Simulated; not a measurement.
# HfCo: the effect of Hubbard term

HfCo:

```
CELL_PARAMETERS angstrom
1.58300 -4.69880 0.00000
1.58300 4.69880 0.00000
0.00000 0.00000 4.18000
ATOMIC_POSITIONS crystal
Hf 0.14052 0.85948 0.25000
Hf 0.85948 0.14052 0.75000
Co 0.41517 0.58483 0.25000
Co 0.58483 0.41517 0.75000
```

The cell comes from a database or a generator and needn't be the stable form of this composition.

Alike in all runs:

* Program: an electronic-structure code
* Task: single point
* Functional: LDA
* Potentials or basis: built-in PAW
* Cutoff: 420 eV (not typed: the program's choice for these potentials)
* k mesh: 7 × 7 × 5
* Occupations: fermi-dirac, width 0.05 eV
* Spin: collinear spin, antiferromagnetic start
* Starting moments: [0.0, 0.0, 2.0, -2.0] μB
* Hubbard projectors: ortho-atomic (the default)
* Double counting: fll (the default)

```csv
Hubbard term,pressure (GPa),largest force (eV/Å)
"Co d U = 2 eV, Hf d U = 2 eV",-5.9,0.09
"Co d U = 3 eV, Hf d U = 3 eV",-3.3,0.08
"Co d U = 4 eV, Hf d U = 4 eV",?,?
"Co d U = 5 eV, Hf d U = 5 eV",4.3,0.21
"Co d U = 6 eV, Hf d U = 6 eV",9.9,0.43
```

Problem. What does the run with Hubbard term Co d U = 4 eV, Hf d U = 4 eV give?

Solution. Pressure 0.0 GPa; largest force 0.13 eV/Å.

Worked out: A parabola through the other rows of the pressure, of slope 3.92 GPa per eV there, gives 0.0 GPa, against the run's 0.0. A parabola through the other rows of the largest force, of slope 0.081 eV/Å per eV there, gives 0.11 eV/Å, against the run's 0.13.

Caveats: the magnetic or orbital state may not be the lowest; the PAW data sets come from PBE, with cores solved anew for the run's functional, which leaves a small shift of forces and pressure; the U is typed as a test and isn't derived for this compound; the starting moments weren't kept (some runs).

Runs at the PBE level aren't shown here.

Timing: 5 timed runs behind this (LDA+U single point; inputs of 4 atoms) needed 2.8 to 7.7 min of wall time each (median 3.6 min), on 2 threads of Arm Neoverse V1. Launch command: `dft run input.yaml --threads 2 --pin off --max-ram 5632MiB --backend cpu --events-out ev --progress --plain --runs-dir out`. The hosts were shared, so the times are rough. The program was a development build.
